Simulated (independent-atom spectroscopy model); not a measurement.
## MgMn₂O₄: electron backscattering and penetration

Material: MgMn₂O₄, density 4.323 g/cm³ (from a cell in the Crystallography Open Database). Simulated by single-scattering Monte Carlo in a thick homogeneous target (6000 tracks per energy, so values carry statistical noise): Dirac partial-wave elastic cross sections of free atoms and continuous slowing down by the Joy-Luo formula, without straggling or secondary electrons. Tracks are followed down to 3 % of the beam energy or 100 eV, whichever is larger.

Input settings:

```yaml
task: "sem"
elements: ["Mg", "Mn", "O"]
counts: [1, 2, 4]
density: 4.323   # g/cm^3
beam_energy: [15, 20, 30]   # keV
tilt: 0   # deg
```

Beam tilt 0° from the normal.

| beam (keV) | backscatter coefficient | mean exit energy / beam energy | depth holding 99 % of tracks (nm) | median deposition depth (nm) | radius holding 90 % of exits (nm) |
| --- | --- | --- | --- | --- | --- |
| 15 | 0.19 | 0.62 | 1300 | 440 | 760 |
| 20 | 0.19 | 0.63 | 2100 | 730 | 1200 |
| 30 | 0.19 | 0.62 | 4100 | 1500 | 2600 |

Run: 2.1 s of CPU time on 1 thread of Intel(R) Xeon(R) Processor @ 2.60GHz (shared host), peak memory 0.87 GiB.
